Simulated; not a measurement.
## An input for Li₂MnSiO₄

The cell (16 atoms) is Li₂MnSiO₄ as a measured crystal structure (space group Pmn2_1). Source: COD entry 2236685; it may be a high-temperature, high-pressure or metastable form.

Theory: DFT, r2SCAN, PAW, plane waves, scalar-relativistic in a development build ahead of 0.2.0.

```yaml
crystal:
  lattice:
    - [6.3133, 0.0, 0.0]
    - [0.0, 5.3677, 0.0]
    - [0.0, 0.0, 4.9685]
  atoms:
    - { symbol: Li, position: [0.7503, 0.8312, 0.995] }
    - { symbol: Li, position: [0.7497, 0.1688, 0.495] }
    - { symbol: Li, position: [0.2497, 0.8312, 0.995] }
    - { symbol: Li, position: [0.2503, 0.1688, 0.495] }
    - { symbol: Mn, position: [0.5, 0.33172, 0.9968], spin: 4.5 }
    - { symbol: Mn, position: [0.0, 0.66828, 0.4968], spin: 4.5 }
    - { symbol: Si, position: [0.0, 0.3209, 0.9851] }
    - { symbol: Si, position: [0.5, 0.6791, 0.4851] }
    - { symbol: O, position: [0.5, 0.6868, 0.1569] }
    - { symbol: O, position: [0.0, 0.3132, 0.6569] }
    - { symbol: O, position: [0.5, 0.3867, 0.5804] }
    - { symbol: O, position: [0.0, 0.6133, 0.0804] }
    - { symbol: O, position: [0.7887, 0.1799, 0.0979] }
    - { symbol: O, position: [0.7113, 0.8201, 0.5979] }
    - { symbol: O, position: [0.2113, 0.1799, 0.0979] }
    - { symbol: O, position: [0.2887, 0.8201, 0.5979] }
magnetization:
  spin_polarized: true
hamiltonian:
  xc: r2scan
  pseudopotentials: { kind: paw }
basis:
  ecutwfc: 500
kpoints:
  mp_grid: { grid: [2, 3, 3] }
scf:
  occupations: { method: fixed }
  lower_state_search: "off"
  max_iter: 100
output:
  forces: true
  stress: true
```

A semilocal functional without U tends to delocalise d and f electrons, and can give a metal where the real compound is an insulator. Gaps of semilocal functionals run low against measured ones. Only one magnetic start was run, with no search, so the state need not be the lowest.

The run was started with:
```sh
dft run input.yaml --threads 2 --pin off --max-ram 5120MiB --backend cpu --events-out ev --progress --plain --runs-dir out
```

Machine: 2 threads of Arm Neoverse V1, on a shared host.

Task: Does the program run this input?

Result: No, it refuses it: inconsistent input (scf.occupations.method, magnetization): a σ = 0 step fill (method: fixed, or a smearing width below the step floor) with no hard lock on the total moment puts the same N_el/2 bands in each spin channel, which gives a total moment of zero, but the starting moments sum to +9.0000 μB; make the starting moments (crystal.atoms[].spin / magnetization.per_species / magnetization.initial_magnetization) sum to zero, or set magnetization.spin_locking.lock_magnetization: hard with an even integer magnetization.initial_magnetization, or use a smearing method with a finite width, such as fermi_dirac

Task: What has to change?

Result: The setting at fault is “fixed occupations”: with Fermi–Dirac smearing of 0.02 eV and the automatic number of bands the same cell converges in 14 iterations, ferromagnetic, site moments Mn5 4.05, Mn6 4.05 μB, total 10.00 μB per cell, a gap of 2.96 eV on the k-mesh. Changes that cure it: Fermi–Dirac smearing of 0.1 eV (15 iterations, free energy unchanged, zero-width estimate unchanged).
